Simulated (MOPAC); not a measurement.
**PM7 on LiBr: a test of settings**

Aim: start from a run with usual settings and see what each changed setting does to the results.

Computed with MOPAC 23.2.5 (PM7, atoms fixed, no spin polarisation, unless a step's input says otherwise).

### Step 1. The structure to begin with

The structure is cubic, space group Fm-3m (No. 225). Conventional cell: a = 5.479 Å, b = 5.479 Å, c = 5.479 Å, α = 90.00°, β = 90.00°, γ = 90.00°. Li (site symmetry m-3m) has 6 Br at 2.74 Å as nearest neighbours. Around Br (site symmetry m-3m) lie 6 Li at 2.74 Å.

Coordinates:

```xyz
2
Lattice="0.0000 2.7395 2.7395 2.7395 0.0000 2.7395 2.7395 2.7395 0.0000" Properties=species:S:1:pos:R:3 pbc="T T T"
Li    0.0000    0.0000    0.0000
Br    2.7395    2.7395    2.7395
```

### Step 2. The reference run

The gap of PM6 and PM7 is a difference of Hartree-Fock-like orbital energies, with no screening; it often comes out too large, and it hangs on the parameters.

The input, run.mop:

```
PM7 1SCF GRADIENTS AUX(PRECISION=6) THREADS=1
crystal as a cluster of 2x2x2 conventional cells

Li 5.479097 1 0.000000 1 0.000000 1
Br 8.218646 1 2.739549 1 2.739549 1
Li 8.218646 1 2.739549 1 0.000000 1
Br 0.000000 1 5.479097 1 2.739549 1
Li 8.218646 1 0.000000 1 2.739549 1
Br 0.000000 1 2.739549 1 5.479097 1
Li 0.000000 1 0.000000 1 0.000000 1
Br 2.739549 1 2.739549 1 2.739549 1
Li 2.739549 1 2.739549 1 0.000000 1
Br 5.479097 1 5.479097 1 2.739549 1
Li 5.479097 1 5.479097 1 0.000000 1
Br 8.218646 1 8.218646 1 2.739549 1
Li 8.218646 1 8.218646 1 0.000000 1
Br 0.000000 1 0.000000 1 2.739549 1
Li 2.739549 1 0.000000 1 2.739549 1
Br 5.479097 1 2.739549 1 5.479097 1
Li 5.479097 1 2.739549 1 2.739549 1
Br 8.218646 1 5.479097 1 5.479097 1
Li 8.218646 1 5.479097 1 2.739549 1
Br 0.000000 1 8.218646 1 5.479097 1
Li 5.479097 1 0.000000 1 5.479097 1
Br 8.218646 1 2.739549 1 8.218646 1
Li 8.218646 1 2.739549 1 5.479097 1
Br 0.000000 1 5.479097 1 8.218646 1
Li 8.218646 1 0.000000 1 8.218646 1
Br 0.000000 1 2.739549 1 0.000000 1
Li 0.000000 1 5.479097 1 0.000000 1
Br 2.739549 1 8.218646 1 2.739549 1
Li 2.739549 1 8.218646 1 0.000000 1
Br 5.479097 1 0.000000 1 2.739549 1
Li 0.000000 1 2.739549 1 2.739549 1
Br 2.739549 1 5.479097 1 5.479097 1
Li 2.739549 1 5.479097 1 2.739549 1
Br 5.479097 1 8.218646 1 5.479097 1
Li 5.479097 1 8.218646 1 2.739549 1
Br 8.218646 1 0.000000 1 5.479097 1
Li 0.000000 1 0.000000 1 5.479097 1
Br 2.739549 1 2.739549 1 8.218646 1
Li 2.739549 1 2.739549 1 5.479097 1
Br 5.479097 1 5.479097 1 8.218646 1
Li 5.479097 1 5.479097 1 5.479097 1
Br 8.218646 1 8.218646 1 8.218646 1
Li 8.218646 1 8.218646 1 5.479097 1
Br 0.000000 1 0.000000 1 8.218646 1
Li 2.739549 1 0.000000 1 8.218646 1
Br 5.479097 1 2.739549 1 0.000000 1
Li 5.479097 1 2.739549 1 8.218646 1
Br 8.218646 1 5.479097 1 0.000000 1
Li 8.218646 1 5.479097 1 8.218646 1
Br 0.000000 1 8.218646 1 0.000000 1
Li 0.000000 1 8.218646 1 2.739549 1
Br 2.739549 1 0.000000 1 5.479097 1
Li 0.000000 1 5.479097 1 5.479097 1
Br 2.739549 1 8.218646 1 8.218646 1
Li 2.739549 1 8.218646 1 5.479097 1
Br 5.479097 1 0.000000 1 8.218646 1
Li 0.000000 1 2.739549 1 8.218646 1
Br 2.739549 1 5.479097 1 0.000000 1
Li 2.739549 1 5.479097 1 8.218646 1
Br 5.479097 1 8.218646 1 0.000000 1
Li 5.479097 1 8.218646 1 8.218646 1
Br 8.218646 1 0.000000 1 0.000000 1
Li 0.000000 1 8.218646 1 8.218646 1
Br 2.739549 1 0.000000 1 0.000000 1
Tv 10.958194 1 0.000000 1 0.000000 1
Tv 0.000000 1 10.958194 1 0.000000 1
Tv 0.000000 1 0.000000 1 10.958194 1
```

Command:

```console
$ mopac run.mop
```

What it wrote, cut to the lines that bear on the results:

```text
[...]
           Empirical Formula: Li32 Br32  =    64 atoms
[...]
     SCF FIELD WAS ACHIEVED
[...]
                                                       MOPAC v23.2.5 Linux
          FINAL HEAT OF FORMATION =      -3117.94662 KCAL/MOL =  -13045.48866 KJ/MOL
          H.o.F. per unit cell    =        -97.43583 KCAL, for 32 unit cells, unit cell = Li1 Br1
          GRADIENT NORM           =          7.79000          =       0.97375 PER ATOM
          IONIZATION POTENTIAL    =         10.364673 EV
          HOMO LUMO ENERGIES (EV) =        -10.365  1.688
          NO. OF FILLED LEVELS    =        128
          MOLECULAR WEIGHT        =       2779.0080         POINT GROUP:  Td
          VOLUME OF UNIT CELL     =       1315.882 CUBIC ANGSTROMS
          DENSITY                 =          3.507 GRAMS/CC
                              A   =         10.958 ANGSTROMS
                              B   =         10.958 ANGSTROMS
                              C   =         10.958 ANGSTROMS
[...]
                             CARTESIAN COORDINATES
   1   Li        5.479097000     0.000000000     0.000000000
   2   Br        8.218646000     2.739549000     2.739549000
   3   Li        8.218646000     2.739549000     0.000000000
   4   Br        0.000000000     5.479097000     2.739549000
   5   Li        8.218646000     0.000000000     2.739549000
   6   Br        0.000000000     2.739549000     5.479097000
   7   Li        0.000000000     0.000000000     0.000000000
   8   Br        2.739549000     2.739549000     2.739549000
   9   Li        2.739549000     2.739549000     0.000000000
  10   Br        5.479097000     5.479097000     2.739549000
  11   Li        5.479097000     5.479097000     0.000000000
  12   Br        8.218646000     8.218646000     2.739549000
  13   Li        8.218646000     8.218646000     0.000000000
[...]
              NET ATOMIC CHARGES AND DIPOLE CONTRIBUTIONS
  ATOM NO.   TYPE          CHARGE      No. of ELECS.   s-Pop       p-Pop       d-Pop
    1         Li           0.796824        0.2032     0.20275     0.00042
    2         Br          -0.796806        7.7968     1.94332     5.85278     0.00071
    3         Li           0.796848        0.2032     0.20273     0.00042
    4         Br          -0.796811        7.7968     1.94332     5.85278     0.00071
    5         Li           0.796848        0.2032     0.20273     0.00042
    6         Br          -0.796811        7.7968     1.94332     5.85278     0.00071
    7         Li           0.796847        0.2032     0.20273     0.00042
    8         Br          -0.796811        7.7968     1.94332     5.85278     0.00071
    9         Li           0.796824        0.2032     0.20275     0.00042
   10         Br          -0.796816        7.7968     1.94333     5.85278     0.00071
   11         Li           0.796802        0.2032     0.20278     0.00042
   12         Br          -0.796811        7.7968     1.94332     5.85278     0.00071
[...]
 * JOB ENDED NORMALLY *
[...]
```

Run time: 4.7 s. Hardware: 1 thread of Arm Neoverse V2, shared host; peak memory 0.051 GiB.

Gap 12.05 eV. The 64 atoms of the cluster fold only a few k-points onto the zone centre, so gap and energy may not be converged in the cluster's size.

### Step 3. Change: method = MNDO

Edit run.mop of step 2 so:

```diff
@@ -1,2 +1,2 @@
-PM7 1SCF GRADIENTS AUX(PRECISION=6) THREADS=1
+MNDO 1SCF GRADIENTS AUX(PRECISION=6) THREADS=1
 crystal as a cluster of 2x2x2 conventional cells
```

Command:

```console
$ mopac run.mop
```

What it wrote, cut to the lines that bear on the results:

```text
[...]
           Empirical Formula: Li32 Br32  =    64 atoms
[...]
     SCF FIELD WAS ACHIEVED
[...]
                                                       MOPAC v23.2.5 Linux
          FINAL HEAT OF FORMATION =      -3015.10628 KCAL/MOL =  -12615.20466 KJ/MOL
          H.o.F. per unit cell    =        -94.22207 KCAL, for 32 unit cells, unit cell = Li1 Br1
          GRADIENT NORM           =         10.39273          =       1.29909 PER ATOM
          IONIZATION POTENTIAL    =          9.802326 EV
          HOMO LUMO ENERGIES (EV) =         -9.802 -0.178
          NO. OF FILLED LEVELS    =        128
          MOLECULAR WEIGHT        =       2779.0080         POINT GROUP:  Td
          VOLUME OF UNIT CELL     =       1315.882 CUBIC ANGSTROMS
          DENSITY                 =          3.507 GRAMS/CC
                              A   =         10.958 ANGSTROMS
                              B   =         10.958 ANGSTROMS
                              C   =         10.958 ANGSTROMS
[...]
              NET ATOMIC CHARGES AND DIPOLE CONTRIBUTIONS
  ATOM NO.   TYPE          CHARGE      No. of ELECS.   s-Pop       p-Pop
    1         Li           0.312344        0.6877     0.14439     0.54326
    2         Br          -0.310870        7.3109     1.93517     5.37571
    3         Li           0.312609        0.6874     0.14441     0.54298
    4         Br          -0.311893        7.3119     1.93511     5.37678
    5         Li           0.312611        0.6874     0.14440     0.54299
    6         Br          -0.311892        7.3119     1.93511     5.37678
    7         Li           0.312227        0.6878     0.14455     0.54322
    8         Br          -0.311899        7.3119     1.93511     5.37679
    9         Li           0.312360        0.6876     0.14439     0.54325
   10         Br          -0.310404        7.3104     1.93524     5.37516
   11         Li           0.312463        0.6875     0.14423     0.54331
   12         Br          -0.311904        7.3119     1.93511     5.37679
[...]
 * JOB ENDED NORMALLY *
[...]
```

Run time: 2.3 s. Hardware: 1 thread of Arm Neoverse V2, shared host; peak memory 0.022 GiB.

Totals of another method or basis aren't compared here.

### Step 4. Change: method = PM3

Edit run.mop of step 3 so:

```diff
@@ -1,2 +1,2 @@
-MNDO 1SCF GRADIENTS AUX(PRECISION=6) THREADS=1
+PM3 1SCF GRADIENTS AUX(PRECISION=6) THREADS=1
 crystal as a cluster of 2x2x2 conventional cells
```

Command:

```console
$ mopac run.mop
```

What it wrote, cut to the lines that bear on the results:

```text
[...]
           Empirical Formula: Li32 Br32  =    64 atoms
[...]
     SCF FIELD WAS ACHIEVED
[...]
                                                       MOPAC v23.2.5 Linux
          FINAL HEAT OF FORMATION =      -2344.16397 KCAL/MOL =   -9807.98204 KJ/MOL
          H.o.F. per unit cell    =        -73.25512 KCAL, for 32 unit cells, unit cell = Li1 Br1
          GRADIENT NORM           =         45.09136          =       5.63642 PER ATOM
          IONIZATION POTENTIAL    =          9.601877 EV
          HOMO LUMO ENERGIES (EV) =         -9.602  2.169
          NO. OF FILLED LEVELS    =        128
          MOLECULAR WEIGHT        =       2779.0080         POINT GROUP:  Td
          VOLUME OF UNIT CELL     =       1315.882 CUBIC ANGSTROMS
          DENSITY                 =          3.507 GRAMS/CC
                              A   =         10.958 ANGSTROMS
                              B   =         10.958 ANGSTROMS
                              C   =         10.958 ANGSTROMS
[...]
              NET ATOMIC CHARGES AND DIPOLE CONTRIBUTIONS
  ATOM NO.   TYPE          CHARGE      No. of ELECS.   s-Pop       p-Pop
    1         Li           0.414399        0.5856     0.15159     0.43401
    2         Br          -0.414481        7.4145     1.70183     5.71265
    3         Li           0.414474        0.5855     0.15159     0.43394
    4         Br          -0.414418        7.4144     1.70191     5.71251
    5         Li           0.414475        0.5855     0.15159     0.43394
    6         Br          -0.414418        7.4144     1.70191     5.71250
    7         Li           0.414426        0.5856     0.15165     0.43392
    8         Br          -0.414418        7.4144     1.70191     5.71250
    9         Li           0.414399        0.5856     0.15159     0.43401
   10         Br          -0.414458        7.4145     1.70185     5.71260
   11         Li           0.414372        0.5856     0.15153     0.43410
   12         Br          -0.414418        7.4144     1.70191     5.71250
[...]
 * JOB ENDED NORMALLY *
[...]
```

Wall time 1.7 s (1 thread of Arm Neoverse V2, shared host); peak memory 0.022 GiB.

Totals of another method or basis aren't compared here.

### Step 5. Change: method = PM6-D3H4

Edit run.mop of step 4 so:

```diff
@@ -1,2 +1,2 @@
-PM3 1SCF GRADIENTS AUX(PRECISION=6) THREADS=1
+PM6-D3H4 1SCF GRADIENTS AUX(PRECISION=6) THREADS=1
 crystal as a cluster of 2x2x2 conventional cells
```

Command:

```console
$ mopac run.mop
```

What it wrote, cut to the lines that bear on the results:

```text
[...]
           Empirical Formula: Li32 Br32  =    64 atoms
[...]
     SCF FIELD WAS ACHIEVED
[...]
                                                       MOPAC v23.2.5 Linux
          FINAL HEAT OF FORMATION =      -2906.48875 KCAL/MOL =  -12160.74893 KJ/MOL
          H.o.F. per unit cell    =        -90.82777 KCAL, for 32 unit cells, unit cell = Li1 Br1
          GRADIENT NORM           =         24.21709          =       3.02714 PER ATOM
          IONIZATION POTENTIAL    =         11.559545 EV
          HOMO LUMO ENERGIES (EV) =        -11.560 -1.292
          NO. OF FILLED LEVELS    =        128
          MOLECULAR WEIGHT        =       2779.0080         POINT GROUP:  Td
          VOLUME OF UNIT CELL     =       1315.882 CUBIC ANGSTROMS
          DENSITY                 =          3.507 GRAMS/CC
                              A   =         10.958 ANGSTROMS
                              B   =         10.958 ANGSTROMS
                              C   =         10.958 ANGSTROMS
[...]
              NET ATOMIC CHARGES AND DIPOLE CONTRIBUTIONS
  ATOM NO.   TYPE          CHARGE      No. of ELECS.   s-Pop       p-Pop       d-Pop
    1         Li           0.829597        0.1704     0.16109     0.00932
    2         Br          -0.829583        7.8296     1.98786     5.83910     0.00262
    3         Li           0.829601        0.1704     0.16108     0.00932
    4         Br          -0.829590        7.8296     1.98786     5.83911     0.00262
    5         Li           0.829601        0.1704     0.16108     0.00932
    6         Br          -0.829591        7.8296     1.98786     5.83911     0.00262
    7         Li           0.829602        0.1704     0.16108     0.00932
    8         Br          -0.829590        7.8296     1.98786     5.83911     0.00262
    9         Li           0.829597        0.1704     0.16109     0.00932
   10         Br          -0.829578        7.8296     1.98786     5.83909     0.00262
   11         Li           0.829592        0.1704     0.16109     0.00932
   12         Br          -0.829590        7.8296     1.98786     5.83911     0.00262
[...]
 * JOB ENDED NORMALLY *
[...]
```

Wall time 5.3 s (1 thread of Arm Neoverse V2, shared host); peak memory 0.057 GiB.

Totals of another method or basis aren't compared here.

### Step 6. Change: method = MNDOD

Edit run.mop of step 5 so:

```diff
@@ -1,2 +1,2 @@
-PM6-D3H4 1SCF GRADIENTS AUX(PRECISION=6) THREADS=1
+MNDOD 1SCF GRADIENTS AUX(PRECISION=6) THREADS=1
 crystal as a cluster of 2x2x2 conventional cells
```

Command:

```console
$ mopac run.mop
```

What it wrote, cut to the lines that bear on the results:

```text
[...]
           Empirical Formula: Li32 Br32  =    64 atoms
[...]
     SCF FIELD WAS ACHIEVED
[...]
                                                       MOPAC v23.2.5 Linux
          FINAL HEAT OF FORMATION =      -1671.64289 KCAL/MOL =   -6994.15386 KJ/MOL
          H.o.F. per unit cell    =        -52.23884 KCAL, for 32 unit cells, unit cell = Li1 Br1
          GRADIENT NORM           =         47.74402          =       5.96800 PER ATOM
          IONIZATION POTENTIAL    =         10.039468 EV
          HOMO LUMO ENERGIES (EV) =        -10.039 -1.014
          NO. OF FILLED LEVELS    =        128
          MOLECULAR WEIGHT        =       2779.0080         POINT GROUP:  Td
          VOLUME OF UNIT CELL     =       1315.882 CUBIC ANGSTROMS
          DENSITY                 =          3.507 GRAMS/CC
                              A   =         10.958 ANGSTROMS
                              B   =         10.958 ANGSTROMS
                              C   =         10.958 ANGSTROMS
[...]
              NET ATOMIC CHARGES AND DIPOLE CONTRIBUTIONS
  ATOM NO.   TYPE          CHARGE      No. of ELECS.   s-Pop       p-Pop       d-Pop
    1         Li          -0.112950        1.1129     0.25004     0.86291
    2         Br           0.118512        6.8815     1.75857     5.11400     0.00892
    3         Li          -0.111954        1.1120     0.25020     0.86176
    4         Br           0.115507        6.8845     1.75845     5.11712     0.00893
    5         Li          -0.111942        1.1119     0.25019     0.86175
    6         Br           0.115507        6.8845     1.75845     5.11711     0.00893
    7         Li          -0.110832        1.1108     0.25003     0.86080
    8         Br           0.115512        6.8845     1.75846     5.11710     0.00893
    9         Li          -0.112922        1.1129     0.25002     0.86290
   10         Br           0.120603        6.8794     1.75847     5.11199     0.00893
   11         Li          -0.115073        1.1151     0.25004     0.86504
   12         Br           0.115512        6.8845     1.75846     5.11711     0.00893
[...]
 * JOB ENDED NORMALLY *
[...]
```

Run time: 10 s. Hardware: 1 thread of Arm Neoverse V2, shared host; peak memory 0.051 GiB.

Totals of another method or basis aren't compared here.

### Step 7. Change: SCFCRT = 1e-2

Edit run.mop of step 6 so:

```diff
@@ -1,2 +1,2 @@
-MNDOD 1SCF GRADIENTS AUX(PRECISION=6) THREADS=1
+PM7 1SCF SCFCRT=1.D-2 GRADIENTS AUX(PRECISION=6) THREADS=1
 crystal as a cluster of 2x2x2 conventional cells
```

Command:

```console
$ mopac run.mop
```

What it wrote, cut to the lines that bear on the results:

```text
[...]
           Empirical Formula: Li32 Br32  =    64 atoms
[...]
     SCF FIELD WAS ACHIEVED
[...]
                                                       MOPAC v23.2.5 Linux
          FINAL HEAT OF FORMATION =      -3117.94558 KCAL/MOL =  -13045.48432 KJ/MOL
          H.o.F. per unit cell    =        -97.43580 KCAL, for 32 unit cells, unit cell = Li1 Br1
          GRADIENT NORM           =          7.96745          =       0.99593 PER ATOM
          IONIZATION POTENTIAL    =         10.364436 EV
          HOMO LUMO ENERGIES (EV) =        -10.364  1.688
          NO. OF FILLED LEVELS    =        128
          MOLECULAR WEIGHT        =       2779.0080         POINT GROUP:  Td
          VOLUME OF UNIT CELL     =       1315.882 CUBIC ANGSTROMS
          DENSITY                 =          3.507 GRAMS/CC
                              A   =         10.958 ANGSTROMS
                              B   =         10.958 ANGSTROMS
                              C   =         10.958 ANGSTROMS
[...]
              NET ATOMIC CHARGES AND DIPOLE CONTRIBUTIONS
  ATOM NO.   TYPE          CHARGE      No. of ELECS.   s-Pop       p-Pop       d-Pop
    1         Li           0.796586        0.2034     0.20299     0.00042
    2         Br          -0.796567        7.7966     1.94330     5.85256     0.00071
    3         Li           0.796610        0.2034     0.20297     0.00042
    4         Br          -0.796572        7.7966     1.94330     5.85256     0.00071
    5         Li           0.796610        0.2034     0.20297     0.00042
    6         Br          -0.796572        7.7966     1.94330     5.85256     0.00071
    7         Li           0.796609        0.2034     0.20297     0.00042
    8         Br          -0.796572        7.7966     1.94330     5.85256     0.00071
    9         Li           0.796586        0.2034     0.20299     0.00042
   10         Br          -0.796577        7.7966     1.94330     5.85257     0.00071
   11         Li           0.796563        0.2034     0.20301     0.00042
   12         Br          -0.796572        7.7966     1.94330     5.85256     0.00071
[...]
 * JOB ENDED NORMALLY *
[...]
```

It took 4.5 s on 1 thread of Arm Neoverse V2, shared host; peak memory 0.051 GiB.

Against the reference run the gap moves by 0.00 eV and the energy by 0.0 meV/atom.

### Step 8. Change: cluster = 1x1x1

The input, run.mop:

```
PM7 1SCF GRADIENTS AUX(PRECISION=6) THREADS=1
crystal as a cluster of 1x1x1 conventional cells

Li 0.000000 1 0.000000 1 0.000000 1
Br 2.739549 1 2.739549 1 2.739549 1
Li 2.739549 1 2.739549 1 0.000000 1
Br 5.479097 1 5.479097 1 2.739549 1
Li 2.739549 1 0.000000 1 2.739549 1
Br 5.479097 1 2.739549 1 5.479097 1
Li 0.000000 1 2.739549 1 2.739549 1
Br 2.739549 1 5.479097 1 5.479097 1
Tv 5.479097 1 0.000000 1 0.000000 1
Tv 0.000000 1 5.479097 1 0.000000 1
Tv 0.000000 1 0.000000 1 5.479097 1
```

Command:

```console
$ mopac run.mop
```

What it wrote:

```text
[... start of the log left out ...]

     1        Li          0.0000      0.0000      0.0000
     2        Br          2.7395      2.7395      2.7395
     3        Li          2.7395      2.7395      0.0000
     4        Br          5.4791      5.4791      2.7395
     5        Li          2.7395      0.0000      2.7395
     6        Br          5.4791      2.7395      5.4791
     7        Li          0.0000      2.7395      2.7395
     8        Br          2.7395      5.4791      5.4791

 General Reference for PM7:
 "Optimization of Parameters for Semiempirical Methods VI: More Modifications to the
 NDDO Approximations and Re-optimization of Parameters", J. J. P. Stewart, J. Mol. Mod., 1:32, 19 (2013)

           Empirical Formula: Li4 Br4  =     8 atoms

          Excessive size of lattice vector summation
          To avoid this problem, pack atoms more tightly in the central unit cell (try MAKPOL)
          To over-ride this safety check, add keyword 'GEO-OK'

 ******************************************************************************
 *                                                                            *
 *     Error and normal termination messages reported in this calculation     *
 *                                                                            *
 * Excessive size of lattice vector summation                                 *
 * JOB ENDED NORMALLY                                                         *
 *                                                                            *
 ******************************************************************************

 TOTAL JOB TIME:             0.01 SECONDS

 == MOPAC DONE ==
```

Run time: 0.04 s. Hardware: 1 thread of Arm Neoverse V2, shared host; peak memory 0.013 GiB.

The program refused the job: «Excessive size of lattice vector summation».

### Step 9. What moved

| change | ends | gap (eV) | energy (meV/atom) | pressure (GPa) | time |
| --- | --- | --- | --- | --- | --- |
| none | converged | 12.05 | 0 | – | 4.7 s |
| method = MNDO | converged | -2.43 | – | – | 2.3 s |
| method = PM3 | converged | -0.28 | – | – | 1.7 s |
| method = PM6-D3H4 | converged | -1.79 | – | – | 5.3 s |
| method = MNDOD | converged | -3.03 | – | – | 10 s |
| SCFCRT = 1e-2 | converged | 0.00 | 0.0 | – | 4.5 s |
| cluster = 1x1x1 | refused | – | – | – | 0.04 s |

The first row holds values, the others changes from it. Keys are the program's: temperature in eV (tblite) or K (CP2K), cutoffs in Ry, CUTOFP in Å. The numerical settings tried leave the energy within 0.5 meV/atom. 1 of the 6 changes gave no result. The changed runs test settings; they are no properties of the crystal.
